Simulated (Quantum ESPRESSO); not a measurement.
# BeS in Quantum ESPRESSO: convergence with k mesh

Input of the first run (k mesh 1 × 1 × 1); the others differ in this setting and in those tied to it:

Contents of pw.in:

```
&CONTROL
  calculation = 'scf'
  prefix = 'pwscf'
  outdir = './tmp'
  pseudo_dir = './pseudo'
  tprnfor = .true.
  tstress = .true.
  disk_io = 'nowf'
/
&SYSTEM
  ibrav = 0
  nat = 2
  ntyp = 2
  ecutwfc = 88
  nbnd = 10
  occupations = 'smearing'
  smearing = 'fd'
  degauss = 0.00734986
/
&ELECTRONS
  conv_thr = 4d-10
  electron_maxstep = 120
  mixing_beta = 0.5
/
ATOMIC_SPECIES
S     32.0600 S.upf
Be     9.0122 Be.upf
CELL_PARAMETERS angstrom
   0.0000000000    2.4250000000    2.4250000000
   2.4250000000    0.0000000000    2.4250000000
   2.4250000000    2.4250000000    0.0000000000
ATOMIC_POSITIONS crystal
S      0.7174210000    0.7988200000    0.7504340000
Be     0.0434850000   -0.0122080000    0.0159900000
K_POINTS automatic
1 1 1 0 0 0
```

Potentials or basis: PseudoDojo 0.4.1 SR PBE standard.

Command:

```sh
$ OMP_NUM_THREADS=1 pw.x -in pw.in > pw.out
```

The cell isn't the ideal one: atoms moved at random, drawn with an rms of 0.15 Å.

Hardware: 1 thread of Arm Neoverse V2 (shared host).

Q: The values tried are 1 × 1 × 1, 3 × 3 × 3, 4 × 4 × 4, 5 × 5 × 5, 7 × 7 × 7, 8 × 8 × 8, 9 × 9 × 9, 11 × 11 × 11, 13 × 13 × 13, loosest first. From which on does the energy stay within 1 meV/atom of the tightest run that finished?

A: From 7 × 7 × 7 on.

| k mesh | energy less the tightest run, at zero smearing (meV/atom) | pressure (GPa) | largest force (eV/Å) | gap on the mesh (eV) | SCF cycles | CPU time (s) | peak memory (GiB) |
| --- | --- | --- | --- | --- | --- | --- | --- |
| 1 × 1 × 1 | 7176.37 | 87.31 | 1.760 | 3.743 | 9 | 0.91 | 0.05 |
| 3 × 3 × 3 | 123.31 | 7.64 | 2.633 | 3.067 | 8 | 4.9 | 0.05 |
| 4 × 4 × 4 | 25.60 | 5.95 | 2.629 | 2.321 | 8 | 12 | 0.05 |
| 5 × 5 × 5 | 5.95 | 5.53 | 2.626 | 2.643 | 8 | 20 | 0.07 |
| 7 × 7 × 7 | 0.39 | 5.38 | 2.624 | 2.499 | 8 | 53 | 0.11 |
| 8 × 8 × 8 | 0.11 | 5.37 | 2.624 | 2.336 | 8 | 79 | 0.15 |
| 9 × 9 × 9 | 0.03 | 5.37 | 2.624 | 2.436 | 8 | 110 | 0.19 |
| 11 × 11 × 11 | 0.00 | 5.37 | 2.624 | 2.403 | 8 | 210 | 0.32 |
| 13 × 13 × 13 | 0.00 | 5.37 | 2.624 | 2.385 | 8 | 340 | 0.5 |

Against the tightest run, the pressure stays within 0.1 GPa from 7 × 7 × 7 on; the largest force stays within 0.005 eV/Å from 5 × 5 × 5 on. Not settled before the last step: the gap on the mesh (to 0.01 eV). Meshes of other sizes hit other points, so gaps and Fermi surfaces needn't settle smoothly. The tightest run that finished is the yardstick and may itself not be fully converged.

Caveat, for the tightest run too: an odd mesh through Γ misses points on the zone boundary, where band edges often lie.

Quantum ESPRESSO was version 7.5.
